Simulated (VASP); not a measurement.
# Sr3SnO (Pm-3m) in VASP: further runs, part 2 of 2

VASP 6.6.1.

**5. Relaxation of cell and atoms, vdW-DF-cx**

INCAR reads:

```
SYSTEM = Sr3SnO
AGGAC = 0.0 ; ALGO = Normal
EDIFF = 1E-6 ; EDIFFG = -0.005
ENCUT = 600 ; GGA = CX
IBRION = 2 ; ISIF = 3
ISMEAR = -1 ; LASPH = .True.
LCHARG = .False. ; LREAL = .False.
LUSE_VDW = .True. ; LWAVE = .False.
NELM = 60 ; NSW = 40
PREC = Accurate ; SIGMA = 0.05
```

KPOINTS reads:

```
k-points
0
Gamma
  5 5 5
  0 0 0
```

POSCAR reads:

```
Sr3SnO
1.0
    5.1200000000      0.0000000000      0.0000000000
    0.0000000000      5.1200000000      0.0000000000
    0.0000000000      0.0000000000      5.1200000000
Sn Sr O
1 3 1
Direct
    0.0000000000      0.0000000000      0.0000000000
    0.5000000000      0.5000000000      0.0000000000
    0.5000000000      0.0000000000      0.5000000000
    0.0000000000      0.5000000000      0.5000000000
    0.5000000000      0.5000000000      0.5000000000
```

Launch:

```bash
$ cat potpaw_PBE.64/Sn_d/POTCAR potpaw_PBE.64/Sr_sv/POTCAR potpaw_PBE.64/O/POTCAR > POTCAR
$ mpirun -np 1 vasp_std > vasp.out
```

It took 6.1 min on 1 thread of Intel Xeon Platinum 8488C (Sapphire Rapids), shared host; peak memory 0.67 GiB.

The run converged. Its results:

```
Free energy                            : -10.5330 eV
Relaxed volume                         : 26.59 Å³/atom
Relaxed cell                           : a = 5.104 Å, b = 5.104 Å, c = 5.104 Å, α = 90.00°, β = 90.00°, γ = 90.00°
Space group after relaxing (to 0.05 Å) : Pm-3m (No. 221)
Energy gained by relaxing              : 0.4 meV/atom
Ionic steps                            : 3
Pressure after relaxing                : 0.0 GPa
Band gap on the k mesh                 : none (metal or under the smearing width)
```

The path:
| step | energy change (eV) | largest force (eV/Å) | pressure (GPa) | volume (Å³) |
| --- | --- | --- | --- | --- |
| 1 | 0.0000 | 0.0000 | -0.46 | 134.22 |
| 2 | -0.0018 | 0.0000 | 0.07 | 132.74 |
| 3 | -0.0018 | 0.0000 | 0.00 | 132.93 |

Final structure:
```cif
data_structure
_symmetry_space_group_name_H-M 'P 1'
_symmetry_Int_Tables_number 1
_cell_length_a 5.1036
_cell_length_b 5.1036
_cell_length_c 5.1036
_cell_angle_alpha 90.000
_cell_angle_beta 90.000
_cell_angle_gamma 90.000
_cell_volume 132.93
loop_
_atom_site_label
_atom_site_type_symbol
_atom_site_fract_x
_atom_site_fract_y
_atom_site_fract_z
_atom_site_occupancy
Sn1 Sn 0.00000 0.00000 0.00000 1
Sr1 Sr 0.50000 0.50000 0.00000 1
Sr2 Sr 0.50000 0.00000 0.50000 1
Sr3 Sr 0.00000 0.50000 0.50000 1
O1 O 0.50000 0.50000 0.50000 1
```

Levels at points of the mesh, in eV from the Fermi level:
| k point | band 22 | band 23 | band 24 | band 25 | band 26 | band 27 | band 28 | band 29 |
| --- | --- | --- | --- | --- | --- | --- | --- | --- |
| (0.00, 0.00, 0.00) | -3.56 | -0.20 | -0.20 | 0.06 | 0.06 | 0.06 | 0.54 | 0.54 |

Caveat: the PAW data sets were made with another functional, which shifts forces and pressure a little.

**6. Relaxation of cell and atoms, optB88-vdW**

INCAR reads:

```
SYSTEM = Sr3SnO
  PREC = Accurate
  ENCUT = 600
  EDIFF = 1E-7
  ISMEAR = -1
  SIGMA = 0.05
  LREAL = .FALSE.
  LASPH = .TRUE.
  NELM = 60
  ALGO = Fast
  ISIF = 3
  LWAVE = .FALSE.
  LCHARG = .FALSE.
  GGA = BO
  LUSE_VDW = .TRUE.
  AGGAC = 0.0
  PARAM1 = 0.1833333333
  PARAM2 = 0.22
  IBRION = 2
  NSW = 40
  EDIFFG = -0.01
```

KPOINTS reads:

```
Automatic mesh
0
G
  5 5 5
  0 0 0
```

POSCAR is that of step 5.

Potentials or basis: VASP PAW PBE potentials, release 64 (Sn_d, Sr_sv, O).

Launch:

```bash
$ cat potpaw_PBE.64/Sn_d/POTCAR potpaw_PBE.64/Sr_sv/POTCAR potpaw_PBE.64/O/POTCAR > POTCAR
$ mpirun -np 1 vasp_std > vasp.out
```

OUTCAR:

```text
SYSTEM = Sr3SnO
   PREC = Accurate
   ENCUT = 600
   EDIFF = 1E-7
   ISMEAR = -1
   LREAL = .FALSE.
   LASPH = .TRUE.
   NELM = 60
   ISIF = 3
   GGA = BO
   IBRION = 2
   NSW = 40
   EDIFFG = -0.01

 ion  position               nearest neighbor table
   1  0.000  0.000  0.000-   2 3.62   3 3.62   4 3.62   3 3.62   4 3.62   2 3.62   4 3.62   4 3.62
                             2 3.62   3 3.62   3 3.62   2 3.62
   2  0.500  0.500  0.000-   5 2.56   5 2.56   4 3.62   1 3.62   3 3.62   4 3.62   3 3.62   1 3.62
                             3 3.62   3 3.62   1 3.62   4 3.62   4 3.62   1 3.62
   3  0.500  0.000  0.500-   5 2.56   5 2.56   4 3.62   1 3.62   1 3.62   2 3.62   2 3.62   4 3.62
                             2 3.62   2 3.62   1 3.62   4 3.62   1 3.62   4 3.62
   4  0.000  0.500  0.500-   5 2.56   5 2.56   3 3.62   1 3.62   1 3.62   2 3.62   1 3.62   3 3.62
                             1 3.62   2 3.62   3 3.62   2 3.62   2 3.62   3 3.62
   5  0.500  0.500  0.500-   2 2.56   3 2.56   4 2.56   2 2.56   3 2.56   4 2.56

  LATTYP: Found a simple cubic cell.
 ALAT       =     5.1200000000

  Lattice vectors:

 A1 = (   5.1200000000,   0.0000000000,   0.0000000000)
 A2 = (   0.0000000000,   5.1200000000,   0.0000000000)
 A3 = (   0.0000000000,   0.0000000000,   5.1200000000)

Analysis of symmetry for initial positions (statically):
=====================================================================
 Subroutine PRICEL returns:
 Original cell was already a primitive cell.

 Routine SETGRP: Setting up the symmetry group for a
 simple cubic supercell.

 Subroutine GETGRP returns: Found 48 space group operations
 (whereof 48 operations were pure point group operations)
 out of a pool of 48 trial point group operations.

The static configuration has the point symmetry O_h .

[... 150 lines left out ...]
  ---------------------------------------------------
  ext. energy  EPLUGINS =         0.00000000
  ---------------------------------------------------
  free energy    TOTEN  =       -10.06003843 eV

  energy without entropy =      -10.05758337  energy(sigma->0) =      -10.05881090

------------------------ aborting loop EDIFF was not reached (unconverged)  ----------------------------

  FORCE on cell =-STRESS in cart. coord.  units (eV):
  Direction    XX          YY          ZZ          XY          YZ          ZX
  --------------------------------------------------------------------------------------
  -------------------------------------------------------------------------------------
  Total        0.3655139      0.3655139      0.3655139     -0.0000000      0.0000000     -0.0000000
  in kB        4.3631950      4.3631950      4.3631950     -0.0000000      0.0000000     -0.0000000
  external PRESSURE =       4.3631950 kB  Pullay stress =       0.0000000 kB
[... 28 lines left out ...]
--------------------------------------- Ionic step        2  -------------------------------------------

 number of electron      49.9999985 magnetization

------------------------ aborting loop EDIFF was not reached (unconverged)  ----------------------------

  FORCE on cell =-STRESS in cart. coord.  units (eV):
  Direction    XX          YY          ZZ          XY          YZ          ZX
  --------------------------------------------------------------------------------------
  -------------------------------------------------------------------------------------
  Total       -0.0649045     -0.0649045     -0.0649045     -0.0000000      0.0000000     -0.0000000
  in kB       -0.7666353     -0.7666353     -0.7666353     -0.0000000      0.0000000     -0.0000000
  external PRESSURE =      -0.7666353 kB  Pullay stress =       0.0000000 kB
[... 28 lines left out ...]
--------------------------------------- Ionic step        3  -------------------------------------------

 number of electron      49.9999985 magnetization

 Free energy of the ion-electron system (eV)
  ---------------------------------------------------
  ext. energy  EPLUGINS =         0.00000000
  ---------------------------------------------------
  free energy    TOTEN  =       -10.06252547 eV

  energy without entropy =      -10.06008527  energy(sigma->0) =      -10.06130537

 E-fermi :   4.3304     XC(G=0):  -9.3634

 val. band max:        4.1718269228   @ k =   0.0000   0.0000   0.0000
 cond. band min:       4.3742960696   @ k =   0.0000   0.0000   0.0000
 fundamental gap:      0.2024691468
 Fermi energy:         4.3304080655

 k-point     1 :       0.0000    0.0000    0.0000
  band No.  band energies     occupation
      1     -31.7988      2.00000
      2     -31.6786      2.00000
      3     -31.6786      2.00000
      4     -16.1030      2.00000
      5     -16.1030      2.00000
      6     -16.1030      2.00000
[... 319 lines left out ...]
     29       6.9013      0.00000
     30       6.9013      0.00000

------------------------ aborting loop because EDIFF is reached ----------------------------------------

  FORCE on cell =-STRESS in cart. coord.  units (eV):
  Direction    XX          YY          ZZ          XY          YZ          ZX
  --------------------------------------------------------------------------------------
  -------------------------------------------------------------------------------------
  Total       -0.0278319     -0.0278319     -0.0278319      0.0000000     -0.0000000      0.0000000
  in kB       -0.3290002     -0.3290002     -0.3290002      0.0000000     -0.0000000      0.0000000
  external PRESSURE =      -0.3290002 kB  Pullay stress =       0.0000000 kB
[... 24 lines left out ...]
  energy  without entropy=      -10.0600852702  energy(sigma->0) =      -10.06130537

Total vdW correction in eV:      8.5039561

 reached required accuracy - stopping structural energy minimisation
```

Wall time 24 min (1 thread of Intel Xeon Platinum 8488C (Sapphire Rapids), shared host); peak memory 0.67 GiB.

What came out:

- Free energy: -10.0625 eV
- Relaxed volume: 27.11 Å³/atom
- Relaxed cell: a = 5.137 Å, b = 5.137 Å, c = 5.137 Å, α = 90.00°, β = 90.00°, γ = 90.00°
- Space group after relaxing (to 0.05 Å): Pm-3m (No. 221)
- Energy gained by relaxing: 0.5 meV/atom
- Ionic steps: 3
- Pressure after relaxing: 0.0 GPa
- Band gap on the k mesh: none (metal or under the smearing width)

Step by step:
| step | energy change (eV) | largest force (eV/Å) | pressure (GPa) | volume (Å³) |
| --- | --- | --- | --- | --- |
| 1 | 0.0000 | 0.0000 | 0.44 | 134.22 |
| 2 | -0.0024 | 0.0000 | -0.08 | 135.64 |
| 3 | -0.0025 | 0.0000 | -0.03 | 135.54 |

Final structure:
```xyz
5
Lattice="5.1367 0.0000 0.0000 0.0000 5.1367 0.0000 0.0000 0.0000 5.1367" Properties=species:S:1:pos:R:3 pbc="T T T"
Sn    0.0000    0.0000    0.0000
Sr    2.5684    2.5684    0.0000
Sr    2.5684    0.0000    2.5684
Sr    0.0000    2.5684    2.5684
O     2.5684    2.5684    2.5684
```

Caveat: the PAW data sets were made with another functional, which shifts forces and pressure a little.

**7. For comparison**

An earlier run on the cell as given: functional PBE; potentials or basis VASP PAW PBE potentials, release 64 (Sn_d, Sr_sv, O); cutoff 520 eV; k mesh 5 × 5 × 5; occupations fermi-dirac, width 0.05 eV; no spin polarisation.

* Pressure: 1.6 GPa
* Band gap on the k mesh: none (metal or under the smearing width)

**8. Overview**

| task | level | potentials or basis | cell | cutoff (eV) | smearing | gap on the mesh (eV) | pressure (GPa) | relaxed volume (Å³/atom) |
| --- | --- | --- | --- | --- | --- | --- | --- | --- |
| relaxation of cell and atoms | PBE | VASP PAW PBE potentials, release 54 (Sn_d, Sr_sv, O) | relaxed | 600 | fermi-dirac 0.05 eV | none | 0.0 | 27.78 |
| relaxation of cell and atoms | PBE | VASP PAW PBE potentials, release 54 (Sn, Sr_sv, O) | relaxed | 580 | fermi-dirac 0.05 eV | none | 0.0 | 27.83 |
| single point | PBE | VASP PAW PBE potentials, release 64 (Sn_d, Sr_sv, O) | as given | 520 | gaussian 0.013 eV | none | 1.7 | - |
| relaxation of cell and atoms | vdW-DF-cx | VASP PAW PBE potentials, release 64 (Sn_d, Sr_sv, O) | relaxed | 600 | fermi-dirac 0.05 eV | none | 0.0 | 26.59 |
| relaxation of cell and atoms | optB88-vdW | VASP PAW PBE potentials, release 64 (Sn_d, Sr_sv, O) | relaxed | 600 | fermi-dirac 0.05 eV | none | 0.0 | 27.11 |
| single point | PBE | VASP PAW PBE potentials, release 64 (Sn_d, Sr_sv, O) | as given | 520 | fermi-dirac 0.05 eV | none | 1.6 | - |

Alike in all rows: no spin polarisation; k mesh 5 × 5 × 5.

Caveats: the PAW data sets were made with another functional, which shifts forces and pressure a little (some runs).

Total energies depend on the potentials used, so only differences within one code and one set of settings carry meaning.
